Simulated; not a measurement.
A plane-wave DFT run (scalar-relativistic PAW potentials unless the input names others): input and command.

```yaml
crystal:
  lattice:
    - [3.563119639, 0.0, 0.0]
    - [-1.7815598195, 3.0857521241, 0.0]
    - [0.0, 0.0, 6.1651016481]
  atoms:
    - { symbol: Ti, position: [0.0, 0.0, 0.0] }
    - { symbol: Se, position: [0.3333333333, 0.6666666667, 0.2544686276] }
    - { symbol: Se, position: [0.6666666667, 0.3333333333, 0.7455313724] }
basis:
  ecutwfc: 420
kpoints:
  mp_grid: { grid: [15, 15, 8] }
hamiltonian:
  xc: pbe
  dispersion: d3bj
scf:
  occupations: { method: gaussian, width: 0.1 }
  max_iter: 75
output:
  forces: true
  eigenvalues: true
  stress: true
relax:
  adjacent_minimum: "off"
  f_tol: 0.01
  max_steps: 1
  cell: { stress_tol: 0.1, fix: [volume] }
```

```bash
dft run input.yaml --threads 1 --pin off --max-ram 2560MiB --backend cpu --events-out ev --progress --plain --runs-dir out
```

Abridged log:
```
The last accepted step is kept in <dir> (removed where the run ends without a failure and the disk answers)
Pseudopotentials: kind: paw
Pseudopotential: Ti, paw, valence charge 12, recommended cutoff 420 eV (normal)
Pseudopotential: Se, paw, valence charge 16, recommended cutoff 420 eV (normal)
Functional definition: PBE
Crystal: 3 atoms, lattice volume = 67.785 Å³
Basis set: ecut = 420 eV, 1299 PW (Γ), exchange–correlation on 48×48×90 points (8 copies of the dense FFT grid, shifted against one another)
Bands: 27, of which v1, the nominal top of the filled ones, is band 22 counted from 1 (21 counted from 0)
Symmetry: 12 space group operations
Space group: P-3m1 (ITA 164), of the structure as read, at distance tolerance 4.1e-5 Å
k-points: 192 of 1800
Initial density: superposition of atomic densities (neutral atoms: chi_scale 0, normalization atom), corrected by the library's trained network
Initial wavefunctions: pseudopotential atomic-orbital guess
Functional: x = pbe(κ = 0.804, μ = 0.21951497), c = pbe(β = 0.06672455)
SCF iter   1: F=—  HF=-13442.399127 eV  |F-HF|=—  |Δ(HF+E_count)|=         —  Δρ=3.09e-3  dr2=1.40e-2  ethr=1.77e-3  ⟨swp⟩=5.3  Hψ=19080  notcnv=0
SCF iter   2: F=—  HF=-13442.403177 eV  |F-HF|=—  |Δ(HF+E_count)|=   4.05e-3  Δρ=5.44e-3  dr2=4.49e-2  ethr=3.17e-5  ⟨swp⟩=2.0  Hψ=8408  notcnv=0  defer=105
SCF iter   3: F=—  HF=-13442.398844 eV  |F-HF|=—  |Δ(HF+E_count)|=   4.33e-3  Δρ=3.81e-4  dr2=2.46e-4  ethr=3.17e-5  ⟨swp⟩=2.0  Hψ=7055  notcnv=0  defer=105
SCF iter   4: F=—  HF=-13442.398820 eV  |F-HF|=—  |Δ(HF+E_count)|=   2.35e-5  Δρ=1.05e-4  dr2=1.51e-5  ethr=5.60e-7  ⟨swp⟩=2.0  Hψ=6368  notcnv=0  defer=105
SCF iter   5: F=—  HF=-13442.398816 eV  |F-HF|=—  |Δ(HF+E_count)|=   4.91e-6  Δρ=2.00e-5  dr2=1.95e-7  ethr=3.43e-8  ⟨swp⟩=2.0  Hψ=6611  notcnv=0  defer=105
SCF iter   6: F=—  HF=-13442.398816 eV  |F-HF|=—  |Δ(HF+E_count)|=   2.41e-7  Δρ=3.76e-6  dr2=8.29e-9  ethr=4.43e-10  ⟨swp⟩=2.0  Hψ=6637  notcnv=0  defer=104
SCF iter   7: F=—  HF=-13442.398816 eV  |F-HF|=—  |Δ(HF+E_count)|=   6.62e-9  Δρ=6.95e-7  dr2=2.66e-10  ethr=1.88e-11  ⟨swp⟩=2.4  Hψ=9041  notcnv=0  defer=104
SCF iter   8: F=-13442.398816 eV  HF=-13442.398816 eV  |F-HF|=2.91e-11  |Δ(HF+E_count)|=  4.37e-11  Δρ=2.13e-7  dr2=1.45e-11  ethr=1.00e-12  ⟨swp⟩=5.8  Hψ=19971  notcnv=0
SCF 1 converged in 8 iterations: F = -13442.398816 eV  dr2 = 1.45e-11
relax step   1: F+E_penalty+E_count = -13442.39881581 eV  Δ(F+E_penalty+E_count) = +0.000e0 eV  max|allowed force component| = 3.627e-1 eV/Å  Δτ_max = 0.0000 Å  P = -4.520 GPa  Ω = 67.785 Å³  fix = [volume]  reactions: volume -4.520 GPa (8 SCF iters, accepted)
Step failed. What follows is not a result of the run: it is the report of the last solve that finished, which converged after 8 SCF iterations.
Free energy (F): -13442.398816 eV
Harris-Foulkes:  -13442.398816 eV  (|F-HF|=2.91e-11)
Internal energy: -13442.394234 eV  (E = F + TS)
E sigma→0 (E₀):  -13442.396525 eV
Entropy (-TS):   -0.004582 eV (-1.527 meV/atom)
Fermi energy:    9.033133 eV
  E_disp       = -1.224537  (pairwise vdW)
--- Forces (eV/Å), atoms counted from 1 ---
  atom   1  Ti     0.00000000     0.00000000     0.00000000
  atom   2  Se     0.00000000     0.00000000    -0.36265354
  atom   3  Se     0.00000000     0.00000000     0.36265354
--- Stress (GPa, compression-positive) ---
       -4.527712       0.000000       0.000000
        0.000000      -4.527712       0.000000
        0.000000       0.000000      -4.505456
  P = ⅓ Tr σ = -4.5203 GPa (-45.203 kbar)
End of that report.
this run last wrote the structure of step 1 to <dir>
```

Task: What is wrong with this input?

Result: The fault is too few relaxation steps (relax.max_steps: 30 → 1, the first being the value of the sound run). Setting it back cures it. The log, from which this was withheld above, says: «Error: variable-cell relaxation did not converge after 1 steps: max|allowed force component| = 3.63e-1 eV/Å (threshold 1.0e-2), largest principal stress residual = 1.46e-2 GPa on the free part of the cell (threshold 1.0e-1). Raise `relax.max_steps` over both its present limit and 1, loosen the thresholds …» The run stopped without converging. A reference run from the same start on usual settings converged, and the end of its own relaxation has pressure -2.29 GPa, largest force 0.004 eV/Å, no gap on the mesh (its cell was held, or driven to that pressure on purpose).

It took 12 s on 1 thread of Intel(R) Xeon(R) 6975P-C (Granite Rapids) (shared host), peak memory 0.61 GiB.